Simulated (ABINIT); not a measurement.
# SiO2 (P3_221) in ABINIT: equation of state

How stiff is SiO2 in PBE, and what volume does it want? The cell is scaled to several volumes.

Program: ABINIT 10.8.3 (patched build). These are calculated values, not measurements. Logs are shortened: lines on timing, memory, paths and dates and some standing lists are left out, and cuts for length are marked. The log counts tension as positive stress, the text compression.

## (1) Starting point

The structure is trigonal, space group P3_221 (No. 154). Conventional cell: a = 4.917 Å, b = 4.917 Å, c = 5.432 Å, α = 90.00°, β = 90.00°, γ = 120.00°. Si (site symmetry 2) has 4 O at 1.61 to 1.62 Å as nearest neighbours. O (site symmetry 1) is surrounded by 2 Si at 1.61 to 1.62 Å.

The cell comes from a database or a generator and needn't be the stable form of this composition.

## (2) Equation of state, PBE

Contents of run.abi:

```
ndtset 7
getwfk -1
scalecart1 3*0.9795861087
scalecart2 3*0.9864848297
scalecart3 3*0.9932883884
scalecart4 3*1.0000000000
scalecart5 3*1.0066227096
scalecart6 3*1.0131594038
scalecart7 3*1.0196128224

pp_dirpath "./"
pseudos "Si.GGA_PBE-JTH.xml, O.GGA_PBE-JTH.xml"

acell 3*1.0
rprim
     9.2909477319     0.0000000000     0.0000000000
    -4.6454738659     8.0461967611     0.0000000000
     0.0000000000     0.0000000000    10.2642841343
ntypat 2
znucl 14 8
natom 9
typat 1 1 1 2 2 2 2 2 2
xred
     0.4687982300     0.0000000000     0.6666666667
     0.5312017700     0.5312017700     0.0000000000
     0.0000000000     0.4687982300     0.3333333333
     0.7314397900     0.1445383600     0.4521804000
     0.8554616400     0.5869014300     0.1188470667
     0.4130985700     0.2685602100     0.7855137333
     0.2685602100     0.4130985700     0.2144862667
     0.5869014300     0.8554616400     0.8811529333
     0.1445383600     0.7314397900     0.5478196000

ecut 625.861884 eV
pawecutdg 45.0
pawxcdev 0
pawovlp 30

kptopt 1
ngkpt 6 6 5
nshiftk 1
shiftk 0.0 0.0 0.0

ixc 11

nband 30
occopt 3
tsmear 0.00183747

nstep 100
tolvrs 1.0e-9

iomode 3
prtwf 1
prtden 0
prteig 0
prtebands 0
enunit 2
```

Potentials or basis: JTH PAW PBE v2.0.

On the command line:

```sh
$ abinit run.abi > log 2>&1
```

run.abo:

```text
.Version 10.8.3 of ABINIT
 DATASET    1 : space group P3_2 2 1 (#154); Bravais hP (primitive hexag.)
================================================================================
 Values of the parameters that define the memory need for DATASET  1.
     intxc =       0    ionmov =       0      iscf =      17    lmnmax =       8
     lnmax =       4     mgfft =      45  mpssoang =       2    mqgrid =    3037
     natom =       9  nloc_mem =       2    nspden =       1   nspinor =       1
    nsppol =       1      nsym =       6    n1xccc =       1    ntypat =       2
    occopt =       3   xclevel =       2
       mpw =        3812          nfft =       72000          nkpt =          27
 PAW method is used; the additional fine FFT grid is defined by:
   mgfftf=        64    nfftf =    230400
================================================================================
================================================================================
[... 71 lines left out ...]
 DATASET    7 : space group P3_2 2 1 (#154); Bravais hP (primitive hexag.)
================================================================================
 Values of the parameters that define the memory need for DATASET  7.
     intxc =       0    ionmov =       0      iscf =      17    lmnmax =       8
     lnmax =       4     mgfft =      48  mpssoang =       2    mqgrid =    3161
     natom =       9  nloc_mem =       2    nspden =       1   nspinor =       1
    nsppol =       1      nsym =       6    n1xccc =       1    ntypat =       2
    occopt =       3   xclevel =       2
       mpw =        4311          nfft =       97200          nkpt =          27
 PAW method is used; the additional fine FFT grid is defined by:
   mgfftf=        64    nfftf =    230400
================================================================================
================================================================================

--------------------------------------------------------------------------------
------------- Echo of variables that govern the present computation ------------
--------------------------------------------------------------------------------
 -outvars: echo values of preprocessed input variables --------
            acell      1.0000000000E+00  1.0000000000E+00  1.0000000000E+00 Bohr
              amu      2.80855000E+01  1.59994000E+01
             ecut      2.30000000E+01 Hartree
           enunit           2
           getwfk          -1
              ixc          11
           jdtset        1    2    3    4    5    6    7
         kptrlatt        6    0    0      0    6    0      0    0    5
          kptrlen1     5.02737508E+01
          kptrlen2     5.06278029E+01
          kptrlen3     5.09769712E+01
          kptrlen4     5.13214207E+01
          kptrlen5     5.16613075E+01
          kptrlen6     5.19967800E+01
[... 182 lines left out ...]
                       5.8690143000E-01  8.5546164000E-01  8.8115293333E-01
                       1.4453836000E-01  7.3143979000E-01  5.4781960000E-01
            znucl       14.00000    8.00000

================================================================================

 chkinp: Checking input parameters for consistency, jdtset=   1.

 chkinp: Checking input parameters for consistency, jdtset=   2.
[... 52 lines left out ...]
- pspini: atom type   2  psp file is ./O.GGA_PBE-JTH.xml
 Pseudopotential format is: paw10
 basis_size (lnmax)=  4 (lmn_size=  8), orbitals=   0   0   1   1
 Spheres core radius: rc_sph= 1.41465230
 Shapefunction is SIN type: shapef(r)=[sin(pi*r/rshp)/(pi*r/rshp)]**2
 Radius for shape functions =  1.20231231
 Compensation charge density is not taken into account in XC energy/potential

   2.00391564E+03                                ecore*ucvol(ha*bohr**3)
--------------------------------------------------------------------------------

[... 1853 lines left out ...]
-Cartesian components of stress tensor (GPa)         [Pressure= -6.6639E+00 GPa]
- sigma(1 1)=  6.53641022E+00  sigma(3 2)=  0.00000000E+00
- sigma(2 2)=  6.53641022E+00  sigma(3 1)=  0.00000000E+00
- sigma(3 3)=  6.91876568E+00  sigma(2 1)= -5.94411113E-10

== END DATASET(S) ==============================================================
================================================================================

 -outvars: echo values of variables after computation  --------
            acell      1.0000000000E+00  1.0000000000E+00  1.0000000000E+00 Bohr
           etotal1    -1.0930489715E+02
           etotal2    -1.0931275949E+02
           etotal3    -1.0931809106E+02
           etotal4    -1.0932113535E+02
           etotal5    -1.0932211313E+02
           etotal6    -1.0932121667E+02
           etotal7    -1.0931863281E+02
            fcart1     5.2127427372E-05 -3.2372038497E-16 -3.8548979658E-19
                      -2.6063713686E-05 -4.5143676337E-05 -3.8549410577E-19
                      -2.6063713686E-05  4.5143676338E-05 -3.8549410577E-19
                       6.7525307143E-03 -1.3280274269E-02 -8.5184285475E-03
                       8.1247895292E-03  1.2488000273E-02 -8.5184285475E-03
                      -1.4877320244E-02  7.9227399629E-04 -8.5184285475E-03
                       8.1247895292E-03 -1.2488000273E-02  8.5184285475E-03
                       6.7525307143E-03  1.3280274269E-02  8.5184285475E-03
                      -1.4877320244E-02 -7.9227399610E-04  8.5184285475E-03
            fcart2     2.7333907401E-04 -1.6983720674E-15 -2.8919546694E-19
[... 136 lines left out ...]
                       3.2834980660E+00  6.2352329531E-01  2.4883949524E+00
                       2.7995207270E+00  2.5318310908E+00  6.5402755360E-01
                       1.3888663674E+00  1.1585405226E+00  4.3227623512E+00
                       3.0889234020E-01  1.7820638179E+00  1.1803398452E+00
                       7.9286967923E-01  3.6903716134E+00  4.8490746427E+00
                      -1.1017620194E+00  3.1553543861E+00  3.0147072440E+00
           xangst7     2.3500786727E+00  0.0000000000E+00  3.6921031651E+00
                       1.3314533532E+00  2.3061448556E+00  1.0247644858E-16
                      -1.1750393364E+00  2.0352278315E+00  1.8460515826E+00
                       3.3044126303E+00  6.2749488835E-01  2.5042450291E+00
                       2.8173525499E+00  2.5479578382E+00  6.5819344651E-01
                       1.3977128885E+00  1.1659199605E+00  4.3502966117E+00
                       3.1085986038E-01  1.7934148489E+00  1.1878581361E+00
                       7.9791994074E-01  3.7138777988E+00  4.8799613012E+00
                      -1.1087798011E+00  3.1754527266E+00  3.0339097186E+00
             xred      4.6879823000E-01  1.8503717077E-17  6.6666666667E-01
                       5.3120177000E-01  5.3120177000E-01  1.8503717077E-17
                       1.3978382080E-17  4.6879823000E-01  3.3333333333E-01
                       7.3143979000E-01  1.4453836000E-01  4.5218040000E-01
                       8.5546164000E-01  5.8690143000E-01  1.1884706667E-01
                       4.1309857000E-01  2.6856021000E-01  7.8551373333E-01
                       2.6856021000E-01  4.1309857000E-01  2.1448626667E-01
                       5.8690143000E-01  8.5546164000E-01  8.8115293333E-01
                       1.4453836000E-01  7.3143979000E-01  5.4781960000E-01
 Calculation completed.
```

Wall time 16 min (1 thread of Intel Xeon Platinum 8488C (Sapphire Rapids), shared host); peak memory 0.26 GiB.

Results:

| Quantity | Value |
| --- | --- |
| Equilibrium volume | 12.89 Å³/atom |
| Bulk modulus at fixed shape and positions | 183 GPa |
| Pressure derivative of the bulk modulus | 4.1 |

Energy against volume, from the lowest point:
| volume (Å³/atom) | energy (meV/atom) |
| --- | --- |
| 11.876 | 52.05 |
| 12.129 | 28.28 |
| 12.381 | 12.16 |
| 12.634 | 2.96 |
| 12.887 | 0.00 |
| 13.139 | 2.71 |
| 13.392 | 10.52 |

Caveat: pressures at fixed basis lie under the slope of the energies; the cell was scaled at fixed shape and fractional positions, which overstates the stiffness of a crystal with free parameters, most of all of layers and chains; the atomic spheres overlap.
